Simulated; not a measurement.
Pb on a Hf site in HfS2

Computed with an electronic-structure code, DFT PBE+D3(BJ), scalar-relativistic, plane waves, PAW. Run with 420 eV cutoff, 2×2×2 k-mesh, shifted by half a step, Gaussian smearing of 0.01 eV, collinear spin in charge +1, -1 alone.

Host crystal, relaxed:

```
Hf S
1.0
     3.60586    0.00000    0.00000
    -1.80293    3.12277    0.00000
     0.00000    0.00000    5.77039
Hf S
1 2
Direct
  0.00000 0.00000 0.00000
  0.66667 0.33333 0.74761
  0.33333 0.66667 0.25239
```

Supercell of 48 atoms, rows in host cell vectors: 1 3 -1; -1 -3 -1; -3 -1 1. Atoms relax at the host's cell, keeping the symmetry that the supercell leaves at the site. The cell is small, so energies carry finite-size errors of tenths of an eV. The host's Kohn–Sham gap is 0.85 eV.

Spin-orbit coupling is left out, which matters for the bands and energies of heavy elements. Starting moments were lost in some runs.

Defect: Pb on a Hf site, charge -1.

Command:

```bash
dft run input.yaml --threads 4 --pin off --max-ram 10240MiB --backend cpu --events-out ev --progress --plain --runs-dir out
```

The input:

```yaml
crystal:
  lattice:
    - [-1.8029314157, 9.3683064435, -5.7703876582]
    - [1.8029314157, -9.3683064435, -5.7703876582]
    - [-9.0146570783, -3.1227688145, 5.7703876582]
  atoms:
    - { symbol: Pb, position: [0.25, 0.625, 0.875], spin: 0.143 }
    - { symbol: Hf, position: [0.5023396489, 0.499190537, 0.0009118788] }
    - { symbol: Hf, position: [0.25, 0.3727232185, 0.6227232185] }
    - { symbol: Hf, position: [-0.0023396489, 0.750809463, 0.7490881212] }
    - { symbol: Hf, position: [0.5018304056, 0.2508837776, 0.74994179] }
    - { symbol: Hf, position: [0.75, 0.125, 0.875] }
    - { symbol: Hf, position: [-0.0018304056, 0.9991162224, 5.821e-05] }
    - { symbol: Hf, position: [0.5023396489, 0.7514277701, 0.2531491119] }
    - { symbol: Hf, position: [0.75, 0.625, 0.375] }
    - { symbol: Hf, position: [0.25, 0.125, 0.375] }
    - { symbol: Hf, position: [-0.0023396489, 0.4985722299, 0.4968508881] }
    - { symbol: Hf, position: [0.5018304056, 1.0018886156, 0.5009466279] }
    - { symbol: Hf, position: [0.75, 0.8756231505, 0.6256231505] }
    - { symbol: Hf, position: [0.75, 0.3743768495, 0.1243768495] }
    - { symbol: Hf, position: [0.25, 0.8772767815, 0.1272767815] }
    - { symbol: Hf, position: [-0.0018304056, 0.2481113844, 0.2490533721] }
    - { symbol: S, position: [0.5435176623, 0.2521932006, 0.5413244617] }
    - { symbol: S, position: [0.7936375452, 0.1271051934, 0.6671957399] }
    - { symbol: S, position: [0.5433697909, 0.0018936125, 0.2919864398] }
    - { symbol: S, position: [0.2922133896, 0.3751413542, 0.4147508199] }
    - { symbol: S, position: [0.794863883, 0.8772570005, 0.4188107604] }
    - { symbol: S, position: [0.042579278, 0.7510326883, 0.5415465898] }
    - { symbol: S, position: [0.292395379, 0.6233489371, 0.6545059987], spin: 0.143 }
    - { symbol: S, position: [0.7936375452, 0.3764418053, 0.9165323519] }
    - { symbol: S, position: [0.0425111632, 0.2506698152, 0.041841348] }
    - { symbol: S, position: [0.5573130575, 0.7559415023, 0.0513715552], spin: 0.143 }
    - { symbol: S, position: [0.2922133896, 0.1274625697, 0.1670720353] }
    - { symbol: S, position: [0.794863883, 0.6260531226, 0.1676068826] }
    - { symbol: S, position: [0.0421926633, 0.4999475763, 0.289696246] }
    - { symbol: S, position: [0.0421926633, 0.0024964173, 0.792245087] }
    - { symbol: S, position: [0.5433697909, 0.5013833512, 0.7914761785] }
    - { symbol: S, position: [0.292395379, 0.8878893803, 0.9190464419], spin: 0.143 }
    - { symbol: S, position: [0.9426869425, 0.4940584977, 0.6986284448], spin: 0.143 }
    - { symbol: S, position: [0.207604621, 0.3621106197, 0.8309535581], spin: 0.143 }
    - { symbol: S, position: [0.9566302091, 0.2481063875, 0.4580135602] }
    - { symbol: S, position: [0.705136117, 0.6239468774, 0.5823931174] }
    - { symbol: S, position: [0.2077866104, 0.1225374303, 0.5829279647] }
    - { symbol: S, position: [0.4574888368, 0.9993301848, 0.708158652] }
    - { symbol: S, position: [0.7063624548, 0.8735581947, 0.8334676481] }
    - { symbol: S, position: [0.207604621, 0.6266510629, 0.0954940013], spin: 0.143 }
    - { symbol: S, position: [0.457420722, 0.4989673117, 0.2084534102] }
    - { symbol: S, position: [0.9564823377, 0.9978067994, 0.2086755383] }
    - { symbol: S, position: [0.705136117, 0.3727429995, 0.3311892396] }
    - { symbol: S, position: [0.2077866104, 0.8748586458, 0.3352491801] }
    - { symbol: S, position: [0.4578073367, 0.7500524237, 0.460303754] }
    - { symbol: S, position: [0.4578073367, 0.2475035827, 0.957754913] }
    - { symbol: S, position: [0.9566302091, 0.7486166488, 0.9585238215] }
    - { symbol: S, position: [0.7063624548, 0.1228948066, 0.0828042601] }
  host:
    lattice:
      - [3.6058628313, 0.0, 0.0]
      - [-1.8029314157, 3.1227688145, 0.0]
      - [0.0, 0.0, 5.7703876582]
    atoms:
      - { symbol: Hf, position: [0.0, 0.0, 0.0] }
      - { symbol: S, position: [0.6666666667, 0.3333333333, 0.7476059817] }
      - { symbol: S, position: [0.3333333333, 0.6666666667, 0.2523940183] }
total_charge: -1
basis:
  ecutwfc: 420
  xc_grid: 2
kpoints:
  mp_grid: { grid: [2, 2, 2], shift: [0.5, 0.5, 0.5] }
hamiltonian:
  xc: pbe
  dispersion: d3bj
scf:
  occupations: { method: gaussian, width: 0.01 }
output:
  forces: true
  stress: false
  eigenvalues: true
  populations: true
  charged_corrections:
    defect_position: [0.25, 0.625, 0.875]
    epsilon: [[42.1487, 0.0, 0.0], [0.0, 42.1487, 0.0], [0.0, 0.0, 6.4742]]
  write_density: true
  write_potential: true
  elf: true
  volumetric_format: npy
magnetization:
  spin_polarized: true
relax:
  adjacent_minimum: "off"
  f_tol: 0.025
  max_steps: 45
```

From the output:

```
Warning: RAYON_NUM_THREADS=4 ignored (pool sized by the plan → 4); use --threads N
Crystal: 48 atoms, lattice volume = 1039.619 Å³
Basis set: ecut = 420 eV, 20319 PW (Γ), exchange–correlation on 150×150×150 points (8 copies of the dense FFT grid, shifted against one another)
Bands: 359, of which v1, the nominal top of the filled ones, is band 299 counted from 1 (298 counted from 0)
Symmetry: 4 space group operations
Space group: C2/m (ITA 12), of the structure as read, at distance tolerance 1.0e-4 Å
k-points: 4 of 8
relax step   1: F+E_penalty+E_count = -276668.31804607 eV  Δ(F+E_penalty+E_count) = +0.000e0 eV  max|allowed force component| = 4.759e-1 eV/Å  Δτ_max = 0.0000 Å
relax step   2: F+E_penalty+E_count = -276668.33265126 eV  Δ(F+E_penalty+E_count) = -1.461e-2 eV  max|allowed force component| = 3.362e-1 eV/Å  Δτ_max = 0.1561 Å
relax step   3: F+E_penalty+E_count = -276668.45853695 eV  Δ(F+E_penalty+E_count) = -1.259e-1 eV  max|allowed force component| = 6.551e-2 eV/Å  Δτ_max = 0.0781 Å
relax step   4: F+E_penalty+E_count = -276668.46136393 eV  Δ(F+E_penalty+E_count) = -2.827e-3 eV  max|allowed force component| = 3.238e-2 eV/Å  Δτ_max = 0.0073 Å
relax step   5: F+E_penalty+E_count = -276668.46203619 eV  Δ(F+E_penalty+E_count) = -6.723e-4 eV  max|allowed force component| = 1.108e-2 eV/Å  Δτ_max = 0.0083 Å
SCF converged after 7 iterations
Free energy (F): -276668.462036 eV
E sigma→0 (E₀):  -276668.462036 eV
Fermi energy:    9.698751 eV
```

The relaxation gained 0.14 eV in 5 steps. It took 4.7 min on 4 threads of Intel(R) Xeon(R) 6975P-C (Granite Rapids) (shared host), peak memory 6.9 GiB.